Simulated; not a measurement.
**NaAg2 at several levels of theory**

One geometry, relaxed with PBE, and single points on it; plane waves with PAW potentials, scalar-relativistic unless the row names spin-orbit coupling. No spin polarisation. Meshes are on the primitive cell of 6 atoms. Gaps are the least over mesh and band path; pressure is positive in compression. Smearing is Gaussian, 0.10 eV.

```cif
data_structure
_symmetry_space_group_name_H-M 'Fd-3m:1'
_symmetry_Int_Tables_number 227
_cell_length_a 8.0221
_cell_length_b 8.0221
_cell_length_c 8.0221
_cell_angle_alpha 90.000
_cell_angle_beta 90.000
_cell_angle_gamma 90.000
_cell_volume 516.25
loop_
_atom_site_label
_atom_site_type_symbol
_atom_site_symmetry_multiplicity
_atom_site_Wyckoff_symbol
_atom_site_fract_x
_atom_site_fract_y
_atom_site_fract_z
_atom_site_occupancy
Na1 Na 8 a 0.50000 0.00000 0.50000 1
Ag1 Ag 16 d 0.12500 0.62500 0.12500 1
```

```tsv
level	cutoff (eV)	k mesh	gap (eV)	pressure (GPa)	rough cost with bands (core-min)
PBE	420	8×8×8	0	0.0	0.5
```

**Question.** What do r2SCAN, PBE with spin-orbit coupling, PBEsol give on the same cell?

**Answer.**
```
                       level cutoff (eV) k mesh gap (eV) pressure (GPa) rough cost with bands (core-min)
                      r2SCAN          500   8×8×8         0            -1.9                               0.8
PBE with spin-orbit coupling          420   8×8×8         0            -0.1                               1.7
                      PBEsol          420   8×8×8         0            -3.2                               0.5
```